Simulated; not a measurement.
Below is a relaxed structure of SrHfO₃. It was relaxed at this level from a Materials Project cell.

Theory: DFT PBE, scalar-relativistic, plane waves, PAW. Cutoff 420 eV, Γ-centred mesh, Gaussian smearing, no spin polarisation.

```xyz
10
Lattice="-2.8940 2.8940 4.1747 2.8940 -2.8940 4.1747 2.8940 2.8940 -4.1747" Properties=species:S:1:pos:R:3 pbc="T T T"
Sr    2.8940    0.0000    2.0873
Sr    0.0000    2.8940    2.0873
Hf    0.0000    0.0000    4.1747
Hf    0.0000    0.0000    0.0000
O     1.1299    4.0239    0.0000
O     1.7641    1.1299    0.0000
O     1.1299    1.7641    4.1747
O     1.7641   -1.1299    4.1747
O     0.0000    0.0000    6.2620
O     0.0000    0.0000    2.0873
```

Energies over the elements count from the elements' standard structures at the same level (O₂ as a molecule), with no fitted energy shifts.

Question: Find its symmetry and describe it.

Answer: I4/mcm (No. 140). Conventional cell: a = 5.788 Å, c = 8.349 Å. Sr has 4 O at 2.63 Å, 4 O at 2.89 Å, 4 O at 3.25 Å and 8 Hf at 3.57 Å; around Hf lie 6 O at 2.09 Å and 8 Sr at 3.57 Å; O on a site of symmetry m2m has 2 Hf at 2.09 Å and 2 Sr at 2.63 Å; around O on a site of symmetry 422 lie 2 Hf at 2.09 Å and 4 Sr at 2.89 Å.

Question: What is its formation energy per atom?

Answer: −3.323 eV/atom. A negative formation energy is needed for stability but isn't enough: competing phases decide.

Question: Is it a metal?

Answer: No, the gap on the 6×6×6 mesh is 4.12 eV.

The last run used a 6×6×6 mesh for its 10-atom cell and Gaussian smearing of 0.02 eV. These runs have no spin–orbit coupling, which can matter for Hf. Kohn–Sham gaps at this level usually fall short of measured ones. Symmetry constrained the relaxation, so the result can be a saddle point.

Wall-clock times with 10 atoms in the input, where recorded: PBE single point, 6.7 s; PBE cell relaxation (2 runs), 28 to 58 s each. They ran on one thread of Intel Xeon Platinum 8259CL (Skylake/Cascade Lake). Launch command: `dft run input.yaml --threads 1 --pin off --max-ram 2560MiB --backend cpu --events-out ev --progress --plain --runs-dir out`. This isn't a like-for-like benchmark. The hosts were shared with other jobs. The program was a development build.
